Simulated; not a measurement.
# Zn (Fm-3m): notebook

Runs on Zn. Level: PBEsol. Tasks: single point, relaxation of cell and atoms.

Everything below comes from runs of the program. Logs are shortened: lines on timing, memory, paths and dates and some standing lists are left out, and cuts for length are marked.

## 1. The structure

It takes space group Fm-3m (No. 225, cubic). The conventional cell has a = 3.930 Å, b = 3.930 Å, c = 3.930 Å, α = 90.00°, β = 90.00°, γ = 90.00°. Zn (site symmetry m-3m) is surrounded by 12 Zn at 2.78 Å.

This isn't the form of Zn at room conditions, which is hcp.

## 2. Single point, PBEsol (strain_z = 0)

The input, input.yaml:

```yaml
crystal:
  lattice:
    - [0.0, 1.964776, 1.964776]
    - [1.964776, 0.0, 1.964776]
    - [1.964776, 1.964776, 0.0]
  atoms:
    - { symbol: Zn, position: [0.0, 0.0, 0.0] }
kpoints:
  mp_grid: { grid: [12, 12, 12] }
scf:
  occupations: { method: fermi_dirac, width: 0.05 }
hamiltonian:
  xc: pbesol
  pseudopotentials: { kind: all_electron, lapw: { basis_error: 0.001 } }
output:
  forces: true
  stress: true
  eigenvalues: true
```

Potentials or basis: all-electron LAPW, scalar-relativistic.

Command:

```
> dft run input.yaml --threads 1 --pin off --max-ram 3072MiB --backend cpu --events-out ev --progress --plain --runs-dir out
```

The program printed:

```text
Warning: RAYON_NUM_THREADS=1 ignored (pool sized by the plan → 1); use --threads N
LAPW: plane waves up to 7.931 Å⁻¹, error target 1.0e-3 eV per atom; small_component_spin mean_spin; Zn in spheres of 1.389 Å, 20 of its electrons in bands, Dirac shells [] (how accurate: hamiltonian.pseudopotentials.lapw.basis_error, Limitations)
Engine: dft, aarch64-unknown-linux-gnu
Pseudopotentials: kind: all_electron
Pseudopotential: Zn, LAPW, valence charge 20, lapw/all_electron/scalar/gaussian/Zn, Koelling and Harmon's equation, gaussian nucleus
Functional definition: PBEsol
  exchange = pbesol_x
  correlation = pbesol_c
Crystal: 1 atoms, lattice volume = 15.169 Å³
Basis set: ecut = 239.65146806603863 eV, 137 PW (Γ), exchange–correlation at level 2
Bands: 14, of which v1, the nominal top of the filled ones, is band 10 counted from 1 (9 counted from 0)
Symmetry: 48 space group operations
Space group: Fm-3m (ITA 225), of the structure as read, at distance tolerance 2.5e-5 Å
k-points: 72 of 1728
Non-local potential: Zn, projectors of the file, none
Initial density: superposition of atomic densities (chi_scale 0.1, normalization cell)
Initial wavefunctions: plane waves of lowest kinetic energy (no species holds an atomic orbital)
Functional: x = pbesol(κ = 0.804, μ = 0.12345679012345678), c = pbesol(β = 0.046)
iter 1 solved again at ethr=9.53e-5 eV; its pass at ethr=1.00e-1 eV (dr2=1.91e-2 eV) is discarded
SCF iter   1: F=—  HF=-48834.987886 eV  |F-HF|=—  |Δ(HF+E_count)|=         —  Δρ=1.54e-2  dr2=1.92e-2  ethr=9.53e-5  ⟨swp⟩=3.2  Hψ=7087  notcnv=0
preconditioner: auto → none  [metal: Δε(μ)=0.139 eV  Ē_g=16.280 eV  σ=0.050 eV  W_gap=0.46  n_scr=8 (ndim 8)  ℏωp=33.0 eV  f_vac=0.000  D(μ)=0.35/eV (n_scr^D=0)  sad-step TF]
SCF iter   2: F=—  HF=-48834.931549 eV  |F-HF|=—  |Δ(HF+E_count)|=   5.63e-2  Δρ=5.01e-3  dr2=2.63e-3  ethr=9.53e-5  ⟨swp⟩=2.3  Hψ=3199  notcnv=0
SCF iter   3: F=—  HF=-48834.865661 eV  |F-HF|=—  |Δ(HF+E_count)|=   6.59e-2  Δρ=5.23e-3  dr2=2.42e-3  ethr=1.31e-5  ⟨swp⟩=2.6  Hψ=2998  notcnv=0
iter 4 solved again at ethr=3.50e-7 eV; its pass at ethr=1.21e-5 eV (dr2=7.00e-5 eV) is discarded
SCF iter   4: F=—  HF=-48834.862865 eV  |F-HF|=—  |Δ(HF+E_count)|=   2.80e-3  Δρ=8.67e-4  dr2=7.02e-5  ethr=3.50e-7  ⟨swp⟩=2.0  Hψ=4905  notcnv=0
SCF iter   5: F=—  HF=-48834.862880 eV  |F-HF|=—  |Δ(HF+E_count)|=   1.47e-5  Δρ=2.59e-5  dr2=6.58e-8  ethr=3.50e-7  ⟨swp⟩=2.0  Hψ=2881  notcnv=0
SCF iter   6: F=—  HF=-48834.862875 eV  |F-HF|=—  |Δ(HF+E_count)|=   4.74e-6  Δρ=2.98e-6  dr2=1.00e-9  ethr=3.29e-10  ⟨swp⟩=3.0  Hψ=3263  notcnv=0
SCF iter   7: F=-48834.862875 eV  HF=-48834.862875 eV  |F-HF|=5.82e-11  |Δ(HF+E_count)|=   4.29e-8  Δρ=1.29e-7  dr2=1.15e-12  ethr=5.00e-12  ⟨swp⟩=3.0  Hψ=3212  notcnv=0
SCF 1 converged in 7 iterations: F = -48834.862875 eV  dr2 = 1.15e-12
SCF converged after 7 iterations
Free energy (F): -48834.862875 eV
Harris-Foulkes:  -48834.862875 eV  (|F-HF|=5.82e-11)
Internal energy: -48834.859536 eV  (E = F + TS)
E sigma→0 (E₀):  -48834.861206 eV
Entropy (-TS):   -0.003339 eV (-3.339 meV/atom)
Fermi energy:    13.653283 eV
--- Per-component energies (eV) ---
  E_band       = -542.952422
  E_kinetic    = 49726.885661
  E_xc         = -1911.134231
  E_electrostatic = -96650.610967  (all electrons and nuclei)
  E_smearing   = -0.003339  (= −TS)
  E_closure    = 0.000000  (closes the sum)
  E_atoms      = -48833.332136  (free atoms, spherical and without spin; not in F)
  Σ components = -48834.862875   (vs F -48834.862875, Δ=0.00e0)
  Basis errors (estimates in eV, not in F): energy 2.0e-4 per atom: plane waves 2.0e-4 (1.0e-4 summed), levels above the bands 3.7e-117, relativity 7.6e-9, radial functions 3.1e-6, core shells 1.9e-13; eigenvalues (radial functions only) 1.1e-4; not estimated: angular momenta, meshes, grids; target (lapw.basis_error) 1.0e-3; muffin-tin radii Zn 1.389 Å
--- Forces (eV/Å), atoms counted from 1 ---
  atom   1  Zn    -0.00000000     0.00000000    -0.00000000
  max |Σ_I F_I| component: 2.47e-32 eV/Å
--- Stress (GPa, compression-positive) ---
       -5.171876      -0.000000      -0.000000
       -0.000000      -5.171876      -0.000000
       -0.000000      -0.000000      -5.171876
  P = ⅓ Tr σ = -5.1719 GPa (-51.719 kbar)
--- Band table (eV; the first three rows and the last of 72) ---
  k-point 0: bands = ["-112.3924", "-66.6980", "-66.6980", "-66.6980", "3.3389", "6.1460", "6.1460", "6.1460", "6.5306", "6.5306", "31.8793", "31.8793", "31.8793", "32.2812"]
  k-point 1: bands = ["-112.3923", "-66.6994", "-66.6982", "-66.6982", "3.5479", "6.1294", "6.1694", "6.1694", "6.5243", "6.5243", "28.7908", "31.2674", "31.2674", "32.1053"]
  k-point 2: bands = ["-112.3919", "-66.7034", "-66.6988", "-66.6988", "4.1494", "6.1121", "6.2159", "6.2159", "6.5255", "6.5255", "24.7769", "30.3527", "30.3527", "31.9109"]
  k-point 71: bands = ["-112.3897", "-66.7127", "-66.7127", "-66.7067", "5.7995", "6.0447", "6.0447", "6.5530", "6.8887", "15.9440", "15.9440", "16.7825", "17.7380", "35.2271"]
```

Wall time 4 s (1 thread of Arm Neoverse V2, shared host); peak memory 0.24 GiB.

Results:

| Property | Result |
| --- | --- |
| Free energy | -48834.8629 eV |
| Pressure | -5.2 GPa |
| Band gap on the k mesh | none (metal or under the smearing width) |

## 3. Relaxation of cell and atoms, PBEsol

Changes to input.yaml since step 2:

```diff
@@ -17,2 +17,5 @@
   stress: true
-  eigenvalues: true
+relax:
+  f_tol: 0.005
+  max_steps: 60
+  cell: {}
```

Potentials or basis: all-electron LAPW, scalar-relativistic.

Command:

```
> dft run input.yaml --threads 1 --pin off --max-ram 3072MiB --backend cpu --events-out ev --progress --plain --runs-dir out
```

Wall time 12 s (1 thread of Arm Neoverse V2, shared host); peak memory 0.25 GiB.

Results (log left out):

* Free energy: -48834.8814 eV
* Relaxed volume: 14.11 Å³/atom
* Relaxed cell: a = 2.712 Å, b = 2.712 Å, c = 2.712 Å, α = 60.00°, β = 60.00°, γ = 60.00°
* Space group after relaxing (to 0.05 Å): Fm-3m (No. 225)
* Energy gained by relaxing: 18.5 meV/atom
* Ionic steps: 5
* Pressure after relaxing: 0.0 GPa

The path:
```tsv
step	energy change (eV)	largest force (eV/Å)	volume (Å³)
1	0.0000	0.0000	15.17
2	-0.0170	0.0000	14.39
3	-0.0185	0.0000	14.06
4	-0.0185	0.0000	14.11
5	-0.0185	0.0000	14.11
```

Final structure:
```
CELL_PARAMETERS angstrom
0.00000 1.91782 1.91782
1.91782 0.00000 1.91782
1.91782 1.91782 0.00000
ATOMIC_POSITIONS crystal
Zn 0.00000 0.00000 0.00000
```

## 4. Relaxation of cell and atoms, PBEsol, target pressure 5 GPa, at which the enthalpy is minimised

Changes to input.yaml since step 3:

```diff
@@ -20,2 +20,2 @@
   max_steps: 60
-  cell: {}
+  cell: { p_target: 5 }
```

Command:

```
> dft run input.yaml --threads 1 --pin off --max-ram 3072MiB --backend cpu --events-out ev --progress --plain --runs-dir out
```

Wall time 12 s (1 thread of Arm Neoverse V2, shared host); peak memory 0.25 GiB.

Results (log left out):

```yaml
Free_energy: -48834.8712 eV
Relaxed_volume: 13.41 Å³/atom
Relaxed_cell: a = 2.667 Å, b = 2.667 Å, c = 2.667 Å, α = 60.00°, β = 60.00°, γ = 60.00°
Space_group_after_relaxing_to_0.05_Å: Fm-3m (No. 225)
Energy_change_on_relaxing_the_enthalpy_is_what_falls: -8.4 meV/atom
Ionic_steps: 5
Pressure_after_relaxing: 5.0 GPa
```

Step by step:
```
step  energy change (eV)  largest force (eV/Å)  volume (Å³)
   1              0.0000                0.0000        15.17
   2             -0.0146                0.0000        13.67
   3             -0.0058                0.0000        13.34
   4             -0.0084                0.0000        13.41
   5             -0.0084                0.0000        13.41
```

Final structure:
```xyz
1
Lattice="0.0000 1.8858 1.8858 1.8858 0.0000 1.8858 1.8858 1.8858 0.0000" Properties=species:S:1:pos:R:3 pbc="T T T"
Zn    0.0000    0.0000    0.0000
```

## 5. Relaxation of cell and atoms, PBEsol, target pressure 10 GPa, at which the enthalpy is minimised

Changes to input.yaml since step 4:

```diff
@@ -20,2 +20,2 @@
   max_steps: 60
-  cell: { p_target: 5 }
+  cell: { p_target: 10 }
```

Command:

```
> dft run input.yaml --threads 1 --pin off --max-ram 3072MiB --backend cpu --events-out ev --progress --plain --runs-dir out
```

It took 12 s on 1 thread of Arm Neoverse V2, shared host; peak memory 0.26 GiB.

The run converged. Its results:

- Free energy: -48834.8472 eV
- Relaxed volume: 12.89 Å³/atom
- Relaxed cell: a = 2.632 Å, b = 2.632 Å, c = 2.632 Å, α = 60.00°, β = 60.00°, γ = 60.00°
- Space group after relaxing (to 0.05 Å): Fm-3m (No. 225)
- Energy change on relaxing (the enthalpy is what falls): +15.6 meV/atom
- Ionic steps: 5
- Pressure after relaxing: 10.0 GPa

The path:
| step | energy change (eV) | largest force (eV/Å) | volume (Å³) |
| --- | --- | --- | --- |
| 1 | 0.0000 | 0.0000 | 15.17 |
| 2 | 0.0062 | 0.0000 | 13.06 |
| 3 | 0.0199 | 0.0000 | 12.82 |
| 4 | 0.0157 | 0.0000 | 12.89 |
| 5 | 0.0157 | 0.0000 | 12.89 |

Final structure:
```cif
data_structure
_symmetry_space_group_name_H-M 'P 1'
_symmetry_Int_Tables_number 1
_cell_length_a 2.6319
_cell_length_b 2.6319
_cell_length_c 2.6319
_cell_angle_alpha 60.000
_cell_angle_beta 60.000
_cell_angle_gamma 60.000
_cell_volume 12.89
loop_
_atom_site_label
_atom_site_type_symbol
_atom_site_fract_x
_atom_site_fract_y
_atom_site_fract_z
_atom_site_occupancy
Zn1 Zn 0.00000 0.00000 0.00000 1
```

Caveat: the volume moved by over 15 %.

## 6. Relaxation of cell and atoms, PBEsol, target pressure 20 GPa, at which the enthalpy is minimised

Changes to input.yaml since step 5:

```diff
@@ -20,2 +20,2 @@
   max_steps: 60
-  cell: { p_target: 10 }
+  cell: { p_target: 20 }
```

Potentials or basis: all-electron LAPW, scalar-relativistic.

Command:

```
> dft run input.yaml --threads 1 --pin off --max-ram 3072MiB --backend cpu --events-out ev --progress --plain --runs-dir out
```

Run time: 15 s. Hardware: 1 thread of Arm Neoverse V2, shared host; peak memory 0.26 GiB.

It converged, with:

* Free energy: -48834.7762 eV
* Relaxed volume: 12.12 Å³/atom
* Relaxed cell: a = 2.578 Å, b = 2.578 Å, c = 2.578 Å, α = 60.00°, β = 60.00°, γ = 60.00°
* Space group after relaxing (to 0.05 Å): Fm-3m (No. 225)
* Energy change on relaxing (the enthalpy is what falls): +86.6 meV/atom
* Ionic steps: 6
* Pressure after relaxing: 20.0 GPa

The path:
```
step  energy change (eV)  largest force (eV/Å)  volume (Å³)
   1              0.0000                0.0000        15.17
   2              0.0062                0.0000        13.06
   3              0.1572                0.0000        11.64
   4              0.0792                0.0000        12.18
   5              0.0866                0.0000        12.12
   6              0.0866                0.0000        12.12
```

Final structure:
```
Zn
1.0
     0.00000    1.82306    1.82306
     1.82306    0.00000    1.82306
     1.82306    1.82306    0.00000
Zn
1
Cartesian
  0.0000 0.0000 0.0000
```

Caveat: the volume moved by over 15 %.

## 7. For comparison

An earlier run on the cell as given: functional PBEsol; potentials or basis all-electron LAPW, scalar-relativistic; cutoff 240 eV (chosen from the basis error); basis error allowed 0.001 eV/atom; k mesh 12 × 12 × 12; occupations fermi-dirac, width 0.05 eV; no spin polarisation.

- Pressure: -5.2 GPa
- Band gap on the k mesh: none (metal or under the smearing width)

## 8. Summary

| task | cell | cutoff (eV) | gap on the mesh (eV) | pressure (GPa) |
| --- | --- | --- | --- | --- |
| single point | strain_z = 0 | 240 | none | -5.2 |
| relaxation of cell and atoms | relaxed | - | - | 0.0 |
| relaxation of cell and atoms | relaxed to 5 GPa | - | - | 5.0 |
| relaxation of cell and atoms | relaxed to 10 GPa | - | - | 10.0 |
| relaxation of cell and atoms | relaxed to 20 GPa | - | - | 20.0 |
| single point | as given | 240 | none | -5.2 |

Alike in all rows: level PBEsol; potentials or basis all-electron LAPW, scalar-relativistic; no spin polarisation; k mesh 12 × 12 × 12; smearing fermi-dirac 0.05 eV; basis error allowed 0.001 eV/atom.

Caveats: the volume moved by over 15 % (some runs).

Compare energies only between runs with the same functional and basis.
